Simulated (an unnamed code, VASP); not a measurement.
## LiH in two plane-wave programs

Wanted: the spread between two codes on one cell, functional and k mesh. The cell is a member of a volume series, scaled by 0.96 from a relaxed one, so a pressure remains.

Method: plane waves, with VASP 6.6.1 beside it; single point at r2SCAN with rVV10, in the unnamed code.

## 1. Starting point

The structure is cubic, space group Fm-3m (No. 225). Conventional cell: a = 3.927 Å, b = 3.927 Å, c = 3.927 Å, α = 90.00°, β = 90.00°, γ = 90.00°. Li has 6 H at 1.96 Å nearest. H has 6 Li at 1.96 Å nearest. Farther neighbours are not listed.

As a file:

```xyz
2
Lattice="0.0000 1.9635 1.9635 1.9635 0.0000 1.9635 1.9635 1.9635 0.0000" Properties=species:S:1:pos:R:3 pbc="T T T"
Li    0.0000    0.0000    0.0000
H     1.9635    1.9635    1.9635
```

## 2. VASP: single point, r2SCAN with rVV10

With cell and atoms fixed, the geometry can't cause a difference; cores, projectors, grids and the points listed under the comparison can.

Lines of VASP's logs that name or quote its potential files are left out.

The input, INCAR:

```
SYSTEM = LiH
PREC = Accurate
ENCUT = 650
EDIFF = 1E-06
NELM = 100
ISMEAR = 0
SIGMA = 0.05
LREAL = .FALSE.
ALGO = Normal
METAGGA = R2SCAN
LUSE_VDW = .TRUE.
IVDW_NL = 2
BPARAM = 11.95
CPARAM = 0.0093
LASPH = .TRUE.
NBANDS = 8
LORBIT = 11
LWAVE = .FALSE.
LCHARG = .FALSE.
KPAR = 2
ISIF = 2
```

The input, POSCAR:

```
LiH
1.0
    0.0000000000      1.9634815740      1.9634815740
    1.9634815740      0.0000000000      1.9634815740
    1.9634815740      1.9634815740      0.0000000000
Li H
1 1
Direct
    0.0000000000      0.0000000000      0.0000000000
    0.5000000000      0.5000000000      0.5000000000
```

The input, KPOINTS:

```
Automatic mesh
0
Gamma
10 10 10
0 0 0
```

The projector-augmented-wave data sets are Li_sv and H (PBE family, release 64).

Launch:

```sh
> mpirun -np 2 vasp_std
```

The log of the run:

```text
[banner, memory and clock lines left out]
running    2 mpi-ranks, on    1 nodes
 distrk:  each k-point on    1 cores,    2 groups
 distr:  one band on    1 cores,    1 groups

 POSCAR found type information on POSCAR LiH
 POSCAR found :  2 types and       2 ions
|                                                                             |
|               ----> ADVICE to this user running VASP <----                  |
|                                                                             |
|     You have switched on vdW-DFT.                                           |
|     This routine was written and supplied by Jiri Klimes. We recommend      |
|     that you carefully read and cite the following publications:            |
|       J. Klimes, D.R. Bowler, A. Michelides                                 |
|          J. Phys.: Cond Matt. 22 022201 (2010)                              |
|       J. Klimes, D.R. Bowler, A. Michelides                                 |
|          Phys. Rev. B. 83, 195131 (2011)                                    |
|     and references therein.                                                 |
|                                                                             |

|                                                                             |
|               ----> ADVICE to this user running VASP <----                  |
|                                                                             |
|     You enforced a specific xc type in the INCAR file but a different       |
|     [... a line on the potential file left out ...]
|     I HOPE YOU KNOW WHAT YOU ARE DOING!                                     |
|                                                                             |

 LDA part: xc-table for (None), standard interpolation
 POSCAR, INCAR and KPOINTS ok, starting setup
 FFT: planning ... GRIDC
 FFT: planning ... GRID_SOFT
 FFT: planning ... GRID
 WAVECAR not read
 entering main loop
       N       E                     dE             d eps       ncg     rms          rms(c)
Total rVV10 correction in eV:      0.0918254     4.0000000
Total rVV10 correction in eV:      0.0918254     4.0000000
DAV:   1    -0.320184032263E+01   -0.32018E+01   -0.18639E+03   752   0.573E+02
DAV:   2    -0.726422457330E+01   -0.40624E+01   -0.40624E+01  1088   0.528E+01
DAV:   3    -0.731315070054E+01   -0.48926E-01   -0.48926E-01   832   0.592E+00
DAV:   4    -0.731378792583E+01   -0.63723E-03   -0.63723E-03  1176   0.445E-01
DAV:   5    -0.731379127591E+01   -0.33501E-05   -0.33501E-05   976   0.143E-02    0.276E+00
Total rVV10 correction in eV:      0.0966694     4.0000000
Total rVV10 correction in eV:      0.0966694     4.0000000
DAV:   6    -0.677423445978E+01    0.53956E+00   -0.16835E-01  1016   0.321E+00    0.163E+00
Total rVV10 correction in eV:      0.1057295     4.0000000
Total rVV10 correction in eV:      0.1057295     4.0000000
DAV:   7    -0.670773079705E+01    0.66504E-01   -0.20600E-01   760   0.236E+00    0.288E-01
Total rVV10 correction in eV:      0.1045834     4.0000000
Total rVV10 correction in eV:      0.1045834     4.0000000
DAV:   8    -0.670803778215E+01   -0.30699E-03   -0.67466E-03   880   0.659E-01    0.117E-01
Total rVV10 correction in eV:      0.1052942     4.0000000
Total rVV10 correction in eV:      0.1052942     4.0000000
DAV:   9    -0.670847933013E+01   -0.44155E-03   -0.10830E-03  1080   0.273E-01    0.244E-02
Total rVV10 correction in eV:      0.1051347     4.0000000
Total rVV10 correction in eV:      0.1051347     4.0000000
DAV:  10    -0.670845322737E+01    0.26103E-04   -0.62425E-05   952   0.644E-02    0.414E-03
Total rVV10 correction in eV:      0.1051512     4.0000000
Total rVV10 correction in eV:      0.1051512     4.0000000
DAV:  11    -0.670844325353E+01    0.99738E-05   -0.28213E-06   904   0.189E-02    0.128E-03
Total rVV10 correction in eV:      0.1051476     4.0000000
Total rVV10 correction in eV:      0.1051476     4.0000000
DAV:  12    -0.670843947923E+01    0.37743E-05   -0.23252E-07   960   0.458E-03    0.249E-04
Total rVV10 correction in eV:      0.1051464     4.0000000
Total rVV10 correction in eV:      0.1051464     4.0000000
DAV:  13    -0.670843910242E+01    0.37681E-06   -0.73353E-09   472   0.101E-03
Total rVV10 correction in eV:      0.1051464     4.0000000
Total rVV10 correction in eV:      0.1051464     4.0000000
   1 F= -.67084391E+01 E0= -.67084391E+01  d E =-.192687E-30
```

From OUTCAR (step 2):

```text
ion  position               nearest neighbor table
   1  0.000  0.000  0.000-
   2  0.500  0.500  0.500-

  LATTYP: Found a face centered cubic cell.
 ALAT       =     3.9269631480

 Subroutine GETGRP returns: Found 48 space group operations
 (whereof 48 operations were pure point group operations)

The static configuration has the point symmetry O_h .

 Found     47 irreducible k-points:

   k-points           NKPTS =     47   k-points in BZ     NKDIM =     47   number of bands    NBANDS=      8

   dimension x,y,z NGX =    24 NGY =   24 NGZ =   24
   dimension x,y,z NGXF=    48 NGYF=   48 NGZF=   48

   ENCUT  =  650.0 eV  47.77 Ry    6.91 a.u.   5.77  5.77  5.77*2*pi/ulx,y,z

   NELECT =       4.0000    total number of electrons

 k-points in reciprocal lattice and weights: Automatic mesh
   0.00000000  0.00000000  0.00000000       0.001
   0.10000000  0.00000000  0.00000000       0.008
   0.20000000  0.00000000  0.00000000       0.008
   0.30000000  0.00000000  0.00000000       0.008
   0.40000000  0.00000000  0.00000000       0.008
   0.50000000  0.00000000  0.00000000       0.004
   0.10000000  0.10000000  0.00000000       0.006
   0.20000000  0.10000000  0.00000000       0.024
   0.30000000  0.10000000  0.00000000       0.024
[...]
-0.30000000  0.40000000  0.20000000       0.024
  -0.30000000  0.50000000  0.20000000       0.012

 average (electrostatic) potential at core
       1 -67.2800       2 -35.5401

 E-fermi :   0.4993

 k-point     1 :       0.0000    0.0000    0.0000
  band No.  band energies     occupation
      1     -45.5175      2.00000
      2      -5.5966      2.00000
      3      18.5657      0.00000
      4      20.1546      0.00000
      5      20.1546      0.00000
      6      20.1553      0.00000
      7      24.6701      0.00000
    ...

 k-point     2 :       0.1000    0.0000    0.0000
  band No.  band energies     occupation
      1     -45.5122      2.00000
      2      -5.4137      2.00000
      3      16.5930      0.00000
      4      19.1792      0.00000
      5      19.6732      0.00000
      6      19.6738      0.00000
      7      24.4462      0.00000
    ...

 k-point     3 :       0.2000    0.0000    0.0000
  band No.  band energies     occupation
      1     -45.4980      2.00000
      2      -4.8776      2.00000
      3      12.8517      0.00000
      4      17.8092      0.00000
      5      18.9517      0.00000
      6      18.9522      0.00000
      7      25.5201      0.00000
    ...

  Total        0.1911236      0.1911236      0.1911236     -0.0000000     -0.0000000      0.0000000
  in kB       20.2262007     20.2262007     20.2262007     -0.0000000     -0.0000000      0.0000000
  external PRESSURE =      20.2262007 kB  Pullay stress =       0.0000000 kB

  energy-cutoff  :      650.00
  volume of cell :       15.14
      direct lattice vectors                 reciprocal lattice vectors
     0.000000000  1.963481574  1.963481574    -0.254649703  0.254649703  0.254649703
     1.963481574  0.000000000  1.963481574     0.254649703 -0.254649703  0.254649703
     1.963481574  1.963481574  0.000000000     0.254649703  0.254649703 -0.254649703

 POSITION                                       TOTAL-FORCE (eV/Angst)
 -----------------------------------------------------------------------------------
      0.00000      0.00000      0.00000         0.000000     -0.000000     -0.000000
      1.96348      1.96348      1.96348        -0.000000      0.000000      0.000000
 -----------------------------------------------------------------------------------
    total drift:                                0.000000     -0.000000     -0.000000

  FREE ENERGIE OF THE ION-ELECTRON SYSTEM (eV)
  ---------------------------------------------------
  free  energy   TOTEN  =        -6.7084391024 eV

  energy  without entropy=       -6.7084391024  energy(sigma->0) =       -6.70843910

 total charge
# of ion       s       p       d       tot
------------------------------------------
    1        2.020   0.022   0.000   2.042
    2        0.563   0.002   0.000   0.565
--------------------------------------------------
tot          2.583   0.023   0.000   2.607

[... 3 further parts left out ...]
```

The scan keeps the cell's shape and the fractional positions fixed.

## 3. The unnamed code: single point, r2SCAN with rVV10

The unnamed code runs on its default PAW (the set named soft_2) files.

The same cell, functional, mesh and smearing now go to the unnamed code, which takes its cutoff from its data sets.

The input, input.yaml:

```yaml
crystal:
  lattice:
    - [0.0, 1.963481574, 1.963481574]
    - [1.963481574, 0.0, 1.963481574]
    - [1.963481574, 1.963481574, 0.0]
  atoms:
    - { symbol: Li, position: [0.0, 0.0, 0.0] }
    - { symbol: H, position: [0.5, 0.5, 0.5] }
hamiltonian:
  xc: r2scan
  pseudopotentials: { kind: paw }
  dispersion: rvv10
kpoints:
  mp_grid: { grid: [10, 10, 10] }
scf:
  occupations: { method: gaussian, width: 0.05 }
  n_extra_bands: 4
output:
  forces: true
  stress: true
  eigenvalues: true
```

Launch:

```sh
> dft run input.yaml --threads 2 --pin off --max-ram 4608MiB --backend cpu --events-out ev --progress --plain --runs-dir out
```

The log of the run:

```text
scf.n_extra_bands = 4 over 2 filled bands (N_el = 4.0): the run solves 6 bands
Engine: dft, aarch64-unknown-linux-gnu
Pseudopotentials: kind: paw
Pseudopotential: Li, paw, valence charge 3, recommended cutoff 500 eV (meta_gga), Li.paw
Pseudopotential: H, paw, valence charge 1, recommended cutoff 500 eV (meta_gga), H.paw
Functional definition: r2SCAN+rVV10
  parameter k0 = 0.174
  parameter k1 = 0.065
  parameter a1 = 4.9479
  exchange = r2scan_x(k0 = k0, k1 = k1, a1 = a1)
  correlation = r2scan_c + rvv10(11.95, 0.0093)
Crystal: 2 atoms, lattice volume = 15.139 Å³
Basis set: ecut = 500 eV, 387 PW (Γ), exchange–correlation on 96×96×96 points (64 copies of the dense FFT grid, shifted against one another)
Bands: 6, of which v1, the nominal top of the filled ones, is band 2 counted from 1 (1 counted from 0)
Symmetry: 48 space group operations
Space group: Fm-3m (ITA 225), of the structure as read, at distance tolerance 2.5e-5 Å
k-points: 47 of 1000
Non-local potential: Li, projectors of the file, l = 0: 3, l = 1: 2, l = 2: 1
Non-local potential: H, projectors of the file, l = 0: 2, l = 1: 1
PAW form: soft (Blöchl's): semilocal exchange-correlation on the pseudo side does not see the compensation charge
rVV10 density: all electrons in the spheres
PAW one-centre angular grid: Li, 302 points (default); XC on 327 of its mesh's 2665 points in the sphere
PAW one-centre angular grid: H, 302 points (default); XC on 160 Gauss nodes
Initial density: superposition of atomic densities (neutral atoms: chi_scale 0, normalization atom), corrected by the library's trained network
Initial wavefunctions: pseudopotential atomic-orbital guess
Functional: x = r2scan, c = r2scan + rvv10(b = 11.95, C = 0.0093); τ floored in thin density (d = 2e-4 eV/Å³)
SCF iter   1: F=—  HF=-221.858377 eV  |F-HF|=—  |Δ(HF+E_count)|=         —  Δρ=3.19e-3  dr2=9.63e-4  dr2_τ=2.58e-3  ethr=1.77e-3  ⟨swp⟩=5.1  Hψ=2322  notcnv=0
preconditioner: auto → none  [insulator: Δε(μ)=3.242 eV  Ē_g=15.733 eV  σ=0.050 eV  W_gap=1.00  n_scr=0 (ndim 8)  ℏωp=13.5 eV  f_vac=0.000  D(μ)=0.00/eV (n_scr^D=0)  ε∞_Penn≈1.7]
SCF iter   2: F=—  HF=-221.898368 eV  |F-HF|=—  |Δ(HF+E_count)|=   4.00e-2  Δρ=2.90e-3  dr2=1.21e-3  dr2_τ=1.08e-5  ethr=2.41e-5  ⟨swp⟩=2.0  Hψ=940  notcnv=0
SCF iter   3: F=—  HF=-221.898885 eV  |F-HF|=—  |Δ(HF+E_count)|=   5.16e-4  Δρ=5.94e-4  dr2=4.05e-5  dr2_τ=1.39e-6  ethr=2.41e-5  ⟨swp⟩=2.2  Hψ=517  notcnv=0
SCF iter   4: F=—  HF=-221.898932 eV  |F-HF|=—  |Δ(HF+E_count)|=   4.70e-5  Δρ=1.22e-4  dr2=1.64e-6  dr2_τ=6.44e-8  ethr=1.01e-6  ⟨swp⟩=2.0  Hψ=329  notcnv=0
iter 5 did not close the SCF: its close was put off for the readings that it lacked (scf_convergence_deferred on its scf_iter line)
SCF iter   5: F=-221.898933 eV  HF=-221.898933 eV  |F-HF|=1.03e-8  |Δ(HF+E_count)|=   1.50e-6  Δρ=1.33e-5  dr2=8.15e-9  dr2_τ=1.45e-9  ethr=4.10e-8  ⟨swp⟩=2.0  Hψ=329  notcnv=0
SCF iter   6: F=-221.898933 eV  HF=-221.898933 eV  |F-HF|=9.30e-10  |Δ(HF+E_count)|=   1.06e-8  Δρ=6.53e-6  dr2=5.70e-9  dr2_τ=9.03e-11  ethr=2.04e-10  ⟨swp⟩=1.8  Hψ=809  notcnv=0
SCF 1 converged in 6 iterations: F = -221.898933 eV  dr2 = 5.70e-9
  greatest PAW one-centre occupation: 0.999 electrons in one spin orbital (limit 2), on the Li atom at site 0 (counted from 0), in its partial waves of l = 0
SCF converged after 6 iterations
Free energy (F): -221.898933 eV
Harris-Foulkes:  -221.898933 eV  (|F-HF|=9.30e-10)
Internal energy: -221.898933 eV  (E = F + TS)
E sigma→0 (E₀):  -221.898933 eV
Fermi energy:    2.559108 eV
--- Per-component energies (eV) ---
  E_band       = -92.688254
  E_kinetic    = 36.757940
  E_local      = -122.563079  (includes V_loc(G=0)·N_el)
  E_nonlocal   = -31.707222
  E_hartree    = 34.237056
  E_xc         = -20.185970
  E_vxc        = -28.365779  (∫ρ·V_xc dr)
  E_paw        = -22.389229  (= ΣΔE_a)
  E_vpaw       = -16.675879  (= ΣTr[D̂ρ^β])
  E_aug_tail   = -0.000357  (compensation charges beyond the density's cutoff)
  E_vtau       = 1.392053  (kinetic-family band-sum trace: ∫τ·v_τ [+ j·A + Jᵃ·Aᵃ] dr)
  E_ewald      = -96.048073
  E_smearing   = -0.000000  (= −TS)
  E_closure    = 0.000000  (closes the sum)
  Σ components = -221.898933   (vs F -221.898933, Δ=0.00e0)
--- Forces (eV/Å), atoms counted from 1 ---
  atom   1  Li    -0.00000000     0.00000000    -0.00000000
  atom   2  H      0.00000000     0.00000000    -0.00000000
  max |Σ_I F_I| component: 6.22e-31 eV/Å
--- Stress (GPa, compression-positive) ---
        2.154191       0.000000       0.000000
        0.000000       2.154191      -0.000000
       -0.000000      -0.000000       2.154191
  P = ⅓ Tr σ = 2.1542 GPa (21.542 kbar)
--- Band table (eV; the first three rows and the last of 47) ---
  k-point 0: bands = ["-44.7060", "-5.0032", "19.1418", "20.6073", "20.6073", "20.6073"]
  k-point 1: bands = ["-44.7005", "-4.8132", "17.1734", "19.7631", "20.1704", "20.1704"]
  k-point 2: bands = ["-44.6862", "-4.2582", "13.4594", "18.4326", "19.4908", "19.4908"]
  k-point 46: bands = ["-44.6314", "0.5551", "5.9231", "7.8875", "13.8614", "20.6391"]
```

Run time: 1.9 s. Hardware: 2 threads of Arm Neoverse N1, shared host; peak memory 0.27 GiB; 3.3 s of CPU time.

The column dr2 measures how far the density is from self-consistency, as an energy; F and HF (Harris–Foulkes) agree once it is small.

The run ends at a pressure of 2.15 GPa.

## 4. Differences

Known differences besides the PAW data sets themselves: VASP keeps PBE cores, the unnamed code makes them for the functional; the cutoff is 500 eV in the unnamed code and 650 eV in VASP. Total energies have different zeros and are not compared.

Both answers:

```csv
quantity,unnamed code,VASP,difference
pressure (GPa),2.15,2.02,+0.13
gap on the k mesh (eV),3.553,3.502,+0.051
```

The unnamed code's pressure holds a Pulay correction of 0.04 GPa; VASP's holds none.

## 5. VASP: single point, r2SCAN with rVV10

A single point gives forces, pressure and levels at one fixed geometry, so differences don't come from the geometry; what else differs is listed under the comparison. The cell compared in this pair holds 16.09 Å³, against 15.14 Å³ for the pair before.

INCAR is that of step 2.

The input, POSCAR:

```
LiH
1.0
    0.0000000000      2.0035636460      2.0035636460
    2.0035636460      0.0000000000      2.0035636460
    2.0035636460      2.0035636460      0.0000000000
Li H
1 1
Direct
    0.0000000000      0.0000000000      0.0000000000
    0.5000000000      0.5000000000      0.5000000000
```

KPOINTS is that of step 2.

Launch:

```sh
> mpirun -np 2 vasp_std
```

The log of the run:

```text
[banner, memory and clock lines left out]
running    2 mpi-ranks, on    1 nodes
[...]
[... a notice as in an earlier step ...]

 [... a notice as in an earlier step ...]

 LDA part: xc-table for (None), standard interpolation
 POSCAR, INCAR and KPOINTS ok, starting setup
[...]
entering main loop
       N       E                     dE             d eps       ncg     rms          rms(c)
Total rVV10 correction in eV:      0.0929519     4.0000000
Total rVV10 correction in eV:      0.0929519     4.0000000
DAV:   1    -0.258780939989E+01   -0.25878E+01   -0.16636E+03   752   0.546E+02
DAV:   2    -0.724760637012E+01   -0.46598E+01   -0.46598E+01  1104   0.548E+01
DAV:   3    -0.730523835594E+01   -0.57632E-01   -0.57632E-01   904   0.642E+00
DAV:   4    -0.730585058773E+01   -0.61223E-03   -0.61223E-03  1176   0.492E-01
DAV:   5    -0.730585098038E+01   -0.39265E-06   -0.39265E-06   984   0.120E-02    0.272E+00
Total rVV10 correction in eV:      0.0979122     3.9999995
Total rVV10 correction in eV:      0.0979122     3.9999995
[...]
Total rVV10 correction in eV:      0.1070225     3.9999995
DAV:   7    -0.671281364863E+01    0.64137E-01   -0.20595E-01   768   0.231E+00    0.283E-01
Total rVV10 correction in eV:      0.1058932     3.9999995
Total rVV10 correction in eV:      0.1058932     3.9999995
DAV:   8    -0.671319628473E+01   -0.38264E-03   -0.66209E-03   864   0.646E-01    0.117E-01
Total rVV10 correction in eV:      0.1066732     3.9999995
Total rVV10 correction in eV:      0.1066732     3.9999995
DAV:   9    -0.671360267589E+01   -0.40639E-03   -0.11125E-03   992   0.283E-01    0.239E-02
Total rVV10 correction in eV:      0.1065104     3.9999995
Total rVV10 correction in eV:      0.1065104     3.9999995
DAV:  10    -0.671359267433E+01    0.10002E-04   -0.55873E-05   880   0.616E-02    0.353E-03
Total rVV10 correction in eV:      0.1065240     3.9999995
Total rVV10 correction in eV:      0.1065240     3.9999995
DAV:  11    -0.671359087300E+01    0.18013E-05   -0.17943E-06  1152   0.142E-02    0.698E-04
Total rVV10 correction in eV:      0.1065228     3.9999995
Total rVV10 correction in eV:      0.1065228     3.9999995
DAV:  12    -0.671359005993E+01    0.81307E-06   -0.75314E-08   624   0.229E-03
Total rVV10 correction in eV:      0.1065229     3.9999995
Total rVV10 correction in eV:      0.1065229     3.9999995
   1 F= -.67135901E+01 E0= -.67135901E+01  d E =-.123014E-12
```

Parts of OUTCAR (step 5):

```text
  Total       -0.0663759     -0.0663759     -0.0663759      0.0000000      0.0000000      0.0000000
  in kB       -6.6112173     -6.6112173     -6.6112173      0.0000000      0.0000000      0.0000000
  external PRESSURE =      -6.6112173 kB  Pullay stress =       0.0000000 kB

 POSITION                                       TOTAL-FORCE (eV/Angst)
 -----------------------------------------------------------------------------------
      0.00000      0.00000      0.00000         0.000000      0.000000      0.000000
      2.00356      2.00356      2.00356         0.000000      0.000000      0.000000
 -----------------------------------------------------------------------------------
    total drift:                                0.000000     -0.000000     -0.000000

  FREE ENERGIE OF THE ION-ELECTRON SYSTEM (eV)
  ---------------------------------------------------
  free  energy   TOTEN  =        -6.7135900599 eV

  energy  without entropy=       -6.7135900599  energy(sigma->0) =       -6.71359006

[... 1 part as in an earlier step ...]

[... 2 further parts left out ...]
[key lines of the parts left out:]
E-fermi :   0.0497
```

The run ends at a pressure of -0.66 GPa.

[end of part 1 of 2]

[Lines on the potential files, build, host, timing and source positions are cut from VASP's logs without a mark.]

[Logs are printed without paths, hosts, clocks, repeated set-up lines and the standing remarks that a program may print on its own settings, such as how far it seeks lower states.]

[Hosts, paths, dates, database ids (printed as entryN), source tags and the programs' standing remarks are cut or masked in the printed files.]
